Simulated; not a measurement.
# Li2CuO2 (Immm): equation of state

How stiff is Li2CuO2 in PBE, and what volume does it want? The cell is scaled to several volumes.

Program: an electronic-structure code. These are calculated values, not measurements. Logs are shortened: lines on timing, memory, paths and dates and some standing lists are left out, and cuts for length are marked.

### Step 1. The crystal as given

The structure is orthorhombic, space group Immm (No. 71). Conventional cell: a = 2.860 Å, b = 3.654 Å, c = 9.377 Å, α = 90.00°, β = 90.00°, γ = 90.00°. Cu (site symmetry mmm) is surrounded by 4 O at 1.96 Å. O (site symmetry mm2) has 4 Li at 1.94 to 1.97 Å and 2 Cu at 1.96 Å as nearest neighbours. Li (site symmetry mm2) has 4 O at 1.94 to 1.97 Å as nearest neighbours.

### Step 2. Single point, PBE, 9.21 Å³/atom (volume scaled by 0.94)

Input file input.yaml:

```yaml
crystal:
  lattice:
    - [-1.4009158899, 1.7899340234, 4.5929853879]
    - [1.4009158899, -1.7899340234, 4.5929853879]
    - [1.4009158899, 1.7899340234, -4.5929853879]
  atoms:
    - { symbol: Cu, position: [0.5, 0.0, 0.5] }
    - { symbol: O, position: [0.6423, 0.6423, 0.0] }
    - { symbol: O, position: [0.3577, 0.3577, 0.0] }
    - { symbol: Li, position: [0.2131, 0.7131, 0.5] }
    - { symbol: Li, position: [0.7869, 0.2869, 0.5] }
hamiltonian:
  xc: pbe
  pseudopotentials: { kind: paw }
kpoints:
  mp_grid: { grid: [12, 12, 12] }
scf:
  occupations: { method: fermi_dirac, width: 0.05 }
output:
  forces: true
  stress: true
  eigenvalues: true
```

Potentials or basis: built-in PAW.

Command:

```bash
> dft run input.yaml --threads 2 --pin off --max-ram 5632MiB --backend cpu --events-out ev --progress --plain --runs-dir out
```

The program printed:

```text
Warning: RAYON_NUM_THREADS=2 ignored (pool sized by the plan → 2); use --threads N
basis.fft_grid_basis auto: the FFT boxes are laid along the combinations [[1, 0, 1], [0, 1, 1], [0, 0, 1]] of the cell's own vectors, 3.580, 2.802 and 5.125 Å long. The dense box has 24×20×36 points. Along the cell's own vectors, as sized, it would have 36×36×36, 2.70 times as many. Of the 8 symmetry operations that the crystal satisfies within crystal.symmetry.tolerance (time reversal apart; of a slab, those that keep its plane) the dense box along the cell's own vectors carries 8, and the one as laid loses 6 of those. basis.fft_grid_basis: typed keeps the cell's own vectors: state it where this run's energies or levels are differenced outside the engine with another run's, or held beside a run that keeps those vectors.
Engine: dft, x86_64-unknown-linux-gnu
Pseudopotentials: kind: paw
Pseudopotential: Cu, paw, valence charge 19, recommended cutoff 420 eV (normal), Cu.paw
Pseudopotential: O, paw, valence charge 6, recommended cutoff 420 eV (normal), O.paw
Pseudopotential: Li, paw, valence charge 3, recommended cutoff 420 eV (normal), Li.paw
Functional definition: PBE
  parameter kappa = 0.804
  parameter beta = 0.06672455060314922
  exchange = pbe_x(kappa = kappa, mu = beta*pi^2/3)
  correlation = pbe_c(beta = beta)
Crystal: 5 atoms, lattice volume = 46.069 Å³
Basis set: ecut = 420 eV, 899 PW (Γ), FFT grids on a1+a3, a2+a3, a3, exchange–correlation on 48×40×72 points (8 copies of the dense FFT grid, shifted against one another)
Bands: 24, of which v1, the nominal top of the filled ones, is band 19 counted from 1 (18 counted from 0)
Symmetry: 8 space group operations
Space group: Immm (ITA 71), of the structure as read, at distance tolerance 3.6e-5 Å
k-points: 280 of 1728
Non-local potential: Cu, projectors of the file, l = 0: 3, l = 1: 2, l = 2: 3, l = 3: 1
Non-local potential: O, projectors of the file, l = 0: 2, l = 1: 2, l = 2: 1
Non-local potential: Li, projectors of the file, l = 0: 3, l = 1: 2, l = 2: 1
PAW form: soft (Blöchl's): semilocal exchange-correlation on the pseudo side does not see the compensation charge
PAW one-centre angular grid: Cu, 590 points (default); XC on 64 Gauss nodes
PAW one-centre angular grid: O, 110 points (default); XC on 64 Gauss nodes
PAW one-centre angular grid: Li, 110 points (default); XC on 64 Gauss nodes
Initial density: superposition of atomic densities (neutral atoms: chi_scale 0, normalization atom), corrected by the library's trained network
Initial wavefunctions: pseudopotential atomic-orbital guess
Functional: x = pbe(κ = 0.804, μ = 0.2195149727645171), c = pbe(β = 0.06672455060314922)
SCF iter   1: F=—  HF=-8171.125568 eV  |F-HF|=—  |Δ(HF+E_count)|=         —  Δρ=7.38e-3  dr2=1.48e-2  ethr=1.77e-3  ⟨swp⟩=5.8  Hψ=26539  notcnv=0
preconditioner: auto → LDOS  [metal: Δε(μ)=0.004 eV  Ē_g=13.178 eV  σ=0.050 eV  W_gap=0.02  n_scr=10 (ndim 8)  ℏωp=27.4 eV  f_vac=0.074  D(μ)=3.43/eV (n_scr^D=34)  β→1.0]
SCF iter   2: F=—  HF=-8171.124487 eV  |F-HF|=—  |Δ(HF+E_count)|=   1.08e-3  Δρ=3.65e-3  dr2=4.50e-3  ethr=4.01e-5  ⟨swp⟩=2.2  Hψ=12464  notcnv=0  defer=258
SCF iter   3: F=—  HF=-8171.124529 eV  |F-HF|=—  |Δ(HF+E_count)|=   4.24e-5  Δρ=3.98e-3  dr2=5.35e-3  ethr=1.22e-5  ⟨swp⟩=1.7  Hψ=9367  notcnv=0  defer=258
SCF iter   4: F=—  HF=-8171.123863 eV  |F-HF|=—  |Δ(HF+E_count)|=   6.66e-4  Δρ=1.75e-3  dr2=1.30e-3  ethr=1.22e-5  ⟨swp⟩=2.0  Hψ=7541  notcnv=0  defer=258
SCF iter   5: F=—  HF=-8171.123846 eV  |F-HF|=—  |Δ(HF+E_count)|=   1.64e-5  Δρ=1.29e-3  dr2=4.19e-4  ethr=3.52e-6  ⟨swp⟩=2.0  Hψ=9308  notcnv=0  defer=258
SCF iter   6: F=—  HF=-8171.123743 eV  |F-HF|=—  |Δ(HF+E_count)|=   1.03e-4  Δρ=2.67e-4  dr2=2.55e-5  ethr=1.13e-6  ⟨swp⟩=2.0  Hψ=9390  notcnv=0  defer=258
SCF iter   7: F=—  HF=-8171.123861 eV  |F-HF|=—  |Δ(HF+E_count)|=   1.17e-4  Δρ=5.32e-5  dr2=7.92e-7  ethr=6.88e-8  ⟨swp⟩=2.2  Hψ=10487  notcnv=0  defer=257
SCF iter   8: F=-8171.123860 eV  HF=-8171.123860 eV  |F-HF|=6.60e-8  |Δ(HF+E_count)|=   7.84e-8  Δρ=1.50e-5  dr2=6.75e-8  ethr=2.70e-10  ⟨swp⟩=6.0  Hψ=28592  notcnv=0
SCF 1 converged in 8 iterations: F = -8171.123860 eV  dr2 = 6.75e-8
SCF converged after 8 iterations
Free energy (F): -8171.123860 eV
Harris-Foulkes:  -8171.123860 eV  (|F-HF|=6.60e-8)
Internal energy: -8171.095639 eV  (E = F + TS)
E sigma→0 (E₀):  -8171.109750 eV
Entropy (-TS):   -0.028221 eV (-5.644 meV/atom)
Fermi energy:    8.183449 eV
--- Per-component energies (eV) ---
  E_band       = -675.463055
  E_kinetic    = 697.907844
  E_local      = -6535.198931  (includes V_loc(G=0)·N_el)
  E_nonlocal   = 419.600545
  E_hartree    = 2809.416732
  E_xc         = -260.592550
  E_vxc        = -334.205646  (∫ρ·V_xc dr)
  E_paw        = -2018.256551  (= ΣΔE_a)
  E_vpaw       = -542.429912  (= ΣTr[D̂ρ^β])
  E_aug_tail   = 0.005225  (compensation charges beyond the density's cutoff)
  E_ewald      = -3283.977954
  E_smearing   = -0.028221  (= −TS)
  E_closure    = 0.000000  (closes the sum)
  Σ components = -8171.123860   (vs F -8171.123860, Δ=0.00e0)
--- Forces (eV/Å), atoms counted from 1 ---
  atom   1  Cu     0.00000000     0.00000000    -0.00000000
  atom   2  O      0.00000000     0.00000000     0.43991100
  atom   3  O      0.00000000     0.00000000    -0.43991100
  atom   4  Li     0.00000000     0.00000000    -0.31077484
  atom   5  Li     0.00000000     0.00000000     0.31077484
  max |Σ_I F_I| component: 1.67e-16 eV/Å
--- Stress (GPa, compression-positive) ---
       16.412243       0.000000       0.000000
        0.000000       6.380183       0.000000
        0.000000       0.000000      11.379989
  P = ⅓ Tr σ = 11.3908 GPa (113.908 kbar)
--- Band table (eV; the first three rows and the last of 280) ---
  k-point 0: bands = ["-104.7634", "-62.2529", "-62.2418", "-61.9093", "-36.6341", "-36.4435", "-11.0375", "-10.0521", "1.3958", "2.6583", "2.9770", "4.5316", "4.8105", "5.4302", "5.4920", "5.5887", "5.5894", "6.2874", "8.2899", "10.2909", "13.4588", "18.0200", "18.3950", "19.3923"]
  k-point 1: bands = ["-104.7634", "-62.2543", "-62.2416", "-61.9092", "-36.6261", "-36.4483", "-10.9876", "-10.0484", "1.4888", "2.6347", "3.0244", "4.2541", "4.7549", "5.0540", "5.3283", "5.7130", "5.8910", "6.2837", "8.2715", "10.5310", "13.8068", "17.1795", "19.2483", "19.3119"]
  k-point 2: bands = ["-104.7631", "-62.2581", "-62.2412", "-61.9091", "-36.6044", "-36.4614", "-10.8477", "-10.0394", "1.7516", "2.5827", "3.1679", "3.8077", "3.9433", "4.9259", "5.2421", "5.9487", "6.0636", "6.2330", "8.2695", "11.0003", "14.6655", "16.5997", "18.9114", "19.2611"]
  k-point 279: bands = ["-104.7634", "-62.2529", "-62.2418", "-61.9093", "-36.6337", "-36.4437", "-10.8097", "-10.3418", "2.0761", "2.8596", "3.2315", "3.9027", "4.4707", "4.8006", "4.8801", "5.4580", "5.5900", "6.8214", "8.7511", "11.3036", "13.7496", "17.6481", "18.7567", "19.4852"]
```

It took 17 s on 2 threads of AMD EPYC (Zen 3), shared host; peak memory 0.53 GiB.

Results:

```yaml
Free_energy: -8171.1239 eV
Pressure: 11.4 GPa
Largest_force: 0.440 eV/Å
Band_gap_on_the_k_mesh: none (metal or under the smearing width)
```

Caveat: the pressure holds a Pulay correction of +0.6 GPa for the finite cutoff; an odd number of electrons without spin polarisation forces a metal; a magnetic or distorted state may lie lower; the run has no spin polarisation; semilocal functionals often make such compounds metallic where correlation or magnetic order opens a gap, which also shifts bond lengths.

### Step 3. Single point, PBE, 9.41 Å³/atom (volume scaled by 0.96)

Edit input.yaml of step 2 so:

```diff
@@ -2,5 +2,5 @@
   lattice:
-    - [-1.4009158899, 1.7899340234, 4.5929853879]
-    - [1.4009158899, -1.7899340234, 4.5929853879]
-    - [1.4009158899, 1.7899340234, -4.5929853879]
+    - [-1.4107818198, 1.8025396079, 4.6253314212]
+    - [1.4107818198, -1.8025396079, 4.6253314212]
+    - [1.4107818198, 1.8025396079, -4.6253314212]
   atoms:
```

Potentials or basis: built-in PAW.

Command:

```bash
> dft run input.yaml --threads 2 --pin off --max-ram 5632MiB --backend cpu --events-out ev --progress --plain --runs-dir out
```

Run time: 19 s. Hardware: 2 threads of AMD EPYC (Zen 3), shared host; peak memory 0.54 GiB.

It converged, with:

| Property | Result |
| --- | --- |
| Free energy | -8171.1842 eV |
| Pressure | 8.4 GPa |
| Largest force | 0.316 eV/Å |
| Band gap on the k mesh | none (metal or under the smearing width) |

Caveat: the pressure holds a Pulay correction of +0.6 GPa for the finite cutoff; an odd number of electrons without spin polarisation forces a metal; a magnetic or distorted state may lie lower; the run has no spin polarisation; semilocal functionals often make such compounds metallic where correlation or magnetic order opens a gap, which also shifts bond lengths.

### Step 4. Single point, PBE, 9.61 Å³/atom (volume scaled by 0.98)

Edit input.yaml of step 3 so:

```diff
@@ -2,5 +2,5 @@
   lattice:
-    - [-1.4107818198, 1.8025396079, 4.6253314212]
-    - [1.4107818198, -1.8025396079, 4.6253314212]
-    - [1.4107818198, 1.8025396079, -4.6253314212]
+    - [-1.4205116571, 1.8149713083, 4.6572312666]
+    - [1.4205116571, -1.8149713083, 4.6572312666]
+    - [1.4205116571, 1.8149713083, -4.6572312666]
   atoms:
@@ -22 +22,5 @@
   eigenvalues: true
+  write_density: true
+  write_potential: true
+  elf: true
+  volumetric_format: npy
```

Command:

```bash
> dft run input.yaml --threads 2 --pin off --max-ram 5632MiB --backend cpu --events-out ev --progress --plain --runs-dir out
```

It took 27 s on 2 threads of AMD EPYC (Zen 3), shared host; peak memory 0.55 GiB.

Results (log left out):

* Free energy: -8171.2272 eV
* Pressure: 5.7 GPa
* Largest force: 0.254 eV/Å
* Band gap on the k mesh: none (metal or under the smearing width)

Caveat: the pressure holds a Pulay correction of +0.6 GPa for the finite cutoff; an odd number of electrons without spin polarisation forces a metal; a magnetic or distorted state may lie lower; the run has no spin polarisation; semilocal functionals often make such compounds metallic where correlation or magnetic order opens a gap, which also shifts bond lengths.

### Step 5. Single point, PBE, 9.80 Å³/atom

Edit input.yaml of step 4 so:

```diff
@@ -2,5 +2,5 @@
   lattice:
-    - [-1.4205116571, 1.8149713083, 4.6572312666]
-    - [1.4205116571, -1.8149713083, 4.6572312666]
-    - [1.4205116571, 1.8149713083, -4.6572312666]
+    - [-1.43011, 1.827235, 4.6887]
+    - [1.43011, -1.827235, 4.6887]
+    - [1.43011, 1.827235, -4.6887]
   atoms:
```

Command:

```bash
> dft run input.yaml --threads 2 --pin off --max-ram 5632MiB --backend cpu --events-out ev --progress --plain --runs-dir out
```

Wall time 24 s (2 threads of AMD EPYC (Zen 3), shared host); peak memory 0.56 GiB.

It converged, with:

```yaml
Free_energy: -8171.2544 eV
Pressure: 3.3 GPa
Largest_force: 0.228 eV/Å
Band_gap_on_the_k_mesh: none (metal or under the smearing width)
```

Caveat: the pressure holds a Pulay correction of +0.5 GPa for the finite cutoff; an odd number of electrons without spin polarisation forces a metal; a magnetic or distorted state may lie lower; the run has no spin polarisation; semilocal functionals often make such compounds metallic where correlation or magnetic order opens a gap, which also shifts bond lengths.

### Step 6. Single point, PBE, 10.00 Å³/atom (volume scaled by 1.02)

Edit input.yaml of step 5 so:

```diff
@@ -2,5 +2,5 @@
   lattice:
-    - [-1.43011, 1.827235, 4.6887]
-    - [1.43011, -1.827235, 4.6887]
-    - [1.43011, 1.827235, -4.6887]
+    - [-1.4395812032, 1.8393362467, 4.7197518983]
+    - [1.4395812032, -1.8393362467, 4.7197518983]
+    - [1.4395812032, 1.8393362467, -4.7197518983]
   atoms:
```

Potentials or basis: built-in PAW.

Command:

```bash
> dft run input.yaml --threads 2 --pin off --max-ram 5632MiB --backend cpu --events-out ev --progress --plain --runs-dir out
```

It took 23 s on 2 threads of AMD EPYC (Zen 3), shared host; peak memory 0.56 GiB.

The run converged. Its results:

```
Free energy            : -8171.2676 eV
Pressure               : 1.1 GPa
Largest force          : 0.204 eV/Å
Band gap on the k mesh : none (metal or under the smearing width)
```

Caveat: the pressure holds a Pulay correction of +0.5 GPa for the finite cutoff; an odd number of electrons without spin polarisation forces a metal; a magnetic or distorted state may lie lower; the run has no spin polarisation; semilocal functionals often make such compounds metallic where correlation or magnetic order opens a gap, which also shifts bond lengths.

### Step 7. Single point, PBE, 10.19 Å³/atom (volume scaled by 1.04)

Edit input.yaml of step 6 so:

```diff
@@ -2,5 +2,5 @@
   lattice:
-    - [-1.4395812032, 1.8393362467, 4.7197518983]
-    - [1.4395812032, -1.8393362467, 4.7197518983]
-    - [1.4395812032, 1.8393362467, -4.7197518983]
+    - [-1.448929395, 1.8512803232, 4.7504004967]
+    - [1.448929395, -1.8512803232, 4.7504004967]
+    - [1.448929395, 1.8512803232, -4.7504004967]
   atoms:
@@ -22,5 +22 @@
   eigenvalues: true
-  write_density: true
-  write_potential: true
-  elf: true
-  volumetric_format: npy
```

Command:

```bash
> dft run input.yaml --threads 2 --pin off --max-ram 5632MiB --backend cpu --events-out ev --progress --plain --runs-dir out
```

Wall time 15 s (2 threads of AMD EPYC (Zen 3), shared host); peak memory 0.56 GiB.

It converged, with:

| Property | Result |
| --- | --- |
| Free energy | -8171.2680 eV |
| Pressure | -0.9 GPa |
| Largest force | 0.181 eV/Å |
| Band gap on the k mesh | none (metal or under the smearing width) |

Caveat: the pressure holds a Pulay correction of +0.5 GPa for the finite cutoff; an odd number of electrons without spin polarisation forces a metal; a magnetic or distorted state may lie lower; the run has no spin polarisation; semilocal functionals often make such compounds metallic where correlation or magnetic order opens a gap, which also shifts bond lengths.

### Step 8. Single point, PBE, 10.39 Å³/atom (volume scaled by 1.06)

Edit input.yaml of step 7 so:

```diff
@@ -2,5 +2,5 @@
   lattice:
-    - [-1.448929395, 1.8512803232, 4.7504004967]
-    - [1.448929395, -1.8512803232, 4.7504004967]
-    - [1.448929395, 1.8512803232, -4.7504004967]
+    - [-1.4581584935, 1.8630722356, 4.7806586405]
+    - [1.4581584935, -1.8630722356, 4.7806586405]
+    - [1.4581584935, 1.8630722356, -4.7806586405]
   atoms:
```

Command:

```bash
> dft run input.yaml --threads 2 --pin off --max-ram 5632MiB --backend cpu --events-out ev --progress --plain --runs-dir out
```

Wall time 16 s (2 threads of AMD EPYC (Zen 3), shared host); peak memory 0.56 GiB.

The run converged. Its results:

| Item | Value |
| --- | --- |
| Free energy | -8171.2569 eV |
| Pressure | -2.7 GPa |
| Largest force | 0.160 eV/Å |
| Band gap on the k mesh | none (metal or under the smearing width) |

Caveat: the pressure holds a Pulay correction of +0.5 GPa for the finite cutoff; an odd number of electrons without spin polarisation forces a metal; a magnetic or distorted state may lie lower; the run has no spin polarisation; semilocal functionals often make such compounds metallic where correlation or magnetic order opens a gap, which also shifts bond lengths.

### Step 9. Equation of state, PBE

Potentials or basis: built-in PAW.

This step only gathers the single runs of the series.

Results:

- Equilibrium volume: 10.10 Å³/atom
- Bulk modulus at fixed shape and positions: 102 GPa
- Pressure derivative of the bulk modulus: 4.3

Energy against volume, from the lowest point:
| volume (Å³/atom) | energy (meV/atom) |
| --- | --- |
| 9.214 | 28.83 |
| 9.410 | 16.76 |
| 9.606 | 8.17 |
| 9.802 | 2.72 |
| 9.998 | 0.08 |
| 10.194 | 0.00 |
| 10.390 | 2.22 |

Caveat: the cell was scaled at fixed shape and fractional positions, which overstates the stiffness of a crystal with free parameters, most of all of layers and chains; the run has no spin polarisation.
